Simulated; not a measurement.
## LuF3

Method: PBE with spin–orbit coupling; two-component spinors; PAW, 420 eV, Γ-centred 8×8×6 mesh, 0.05 eV Gaussian smearing. The datasets are the program's generated set soft_2.

```
F Lu
1.0
     3.92608    0.00000    0.00000
    -1.96304    3.40009    0.00000
     0.00000    0.00000    4.30653
F Lu
3 1
Direct
  0.33333 0.66667 0.60402
  0.66667 0.33333 0.39598
  0.00000 0.00000 0.00000
  0.00000 0.00000 0.50000
```

The chain of runs began from a structure of the Materials Project database, expanded in volume; all values here are this work's own. Such entries can be computed or ordered models and not known phases.

The cell is relaxed to zero pressure at this level.

The cell has space group P-3m1 (read at 0.01 Å). In it the stress is 0.04, 0.04, 0.09, 0.00, 0.00, 0.00 GPa and the largest force component 0.008 eV/Å. Each change below starts from this cell, without further relaxation. Stress is in GPa, positive in compression, in the order xx, yy, zz, yz, xz, xy; energies are counted from the cell above.

Question: One atom was moved along a Cartesian axis, and these forces appeared. Which atom, and about how far?
```
atom  Fx (eV/Å)      Fy      Fz
  F1     -0.386  -0.007   0.020
  F2      0.252  -0.009  -0.014
  F3      0.037   0.002   0.001
 Lu4      0.096   0.014  -0.007
```

Answer: Atom 1 (F) is moved by 0.05 Å along x; the energy changes by 9.6 meV per cell.

Question: A single strain component, atoms carried along, gave the stress 0.09, 0.06, 0.07, 0.00, -0.97, -0.56. Which component, and about how large?

Answer: An engineering strain of 3 % in xz; the energy changes by 5.2 meV per cell.

Timing: 3 timed runs behind this (inputs of 4 atoms) needed 37 to 67 s of wall time each, on 4 threads of Arm Neoverse V2. Launch command: `dft run input.yaml --threads 4 --pin off --max-ram 8192MiB --backend cpu --events-out ev --progress --plain --runs-dir out`. The hosts were shared, and the program was a development build.
